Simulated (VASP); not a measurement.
The system is Sc2C.

```xyz
3
Lattice="3.3319 0.0051 -0.0108 -1.6615 2.9552 0.0650 -0.0182 0.1168 5.5175" Properties=species:S:1:pos:R:3 pbc="T T T"
Sc   -0.0022    2.0048    1.5981
Sc    1.6543    1.0722    3.9737
C    -0.0091    0.0584    2.7588
```

The cell comes from a database or a generator and needn't be the stable form of this composition.

The cell isn't the ideal one: cell strained at random at fixed volume.

```yaml
Program: VASP 6.6.1
Task: relaxation of cell and atoms
Functional: LDA
Potentials_or_basis: VASP PAW LDA potentials, release 64 (Sc_sv, C_s)
Cutoff: 480 eV
k_mesh: 7 × 7 × 4
Occupations: fermi-dirac, width 0.05 eV
Spin: non-collinear spin, ferromagnetic start
Starting_moments: "[[0.354, 0.354, 0.0], [0.354, 0.354, 0.0], [0.0, 0.0, 0.0]] μB"
```

At the start: pressure -6.2 GPa; volume 18.12 Å³/atom.

**Question.** How do energy, volume and symmetry change on relaxing?

**Answer.** Over 10 steps the energy falls by 40.4 meV/atom and the volume is 17.06 Å³/atom (-5.9 %); space group C2/m (No. 12, to 0.05 Å); moment 0.00 μB per cell.

The path:
| step | energy change (eV) | largest force (eV/Å) | pressure (GPa) | volume (Å³) |
| --- | --- | --- | --- | --- |
| 1 | 0.0000 | 0.3988 | -6.15 | 54.35 |
| 2 | -0.0661 | 0.8079 | 6.51 | 49.02 |
| 3 | -0.1028 | 0.4053 | 1.26 | 50.92 |
| 4 | -0.1195 | 0.1313 | -0.22 | 51.11 |
| 5 | -0.1206 | 0.0330 | 0.05 | 51.07 |
| 6 | -0.1211 | 0.0204 | 0.05 | 51.11 |
| 7 | -0.1212 | 0.0113 | 0.04 | 51.15 |
| 8 | -0.1212 | 0.0137 | 0.04 | 51.14 |
| 9 | -0.1212 | 0.0145 | 0.04 | 51.13 |
| 10 | -0.1212 | 0.0083 | 0.00 | 51.17 |

Final structure:
```cif
data_structure
_symmetry_space_group_name_H-M 'P 1'
_symmetry_Int_Tables_number 1
_cell_length_a 3.2553
_cell_length_b 3.2570
_cell_length_c 5.5715
_cell_angle_alpha 89.155
_cell_angle_beta 90.157
_cell_angle_gamma 119.974
_cell_volume 51.17
loop_
_atom_site_label
_atom_site_type_symbol
_atom_site_fract_x
_atom_site_fract_y
_atom_site_fract_z
_atom_site_occupancy
Sc1 Sc 0.33549 0.67288 0.28200 1
Sc2 Sc 0.66451 0.32712 0.71800 1
C1 C 0.00000 0.00000 0.50000 1
```

The LDA cell relaxation behind this (3 atoms in its input) took 17 min on one MPI rank of AMD EPYC 9R45 (Zen 5). The host was shared with other jobs.
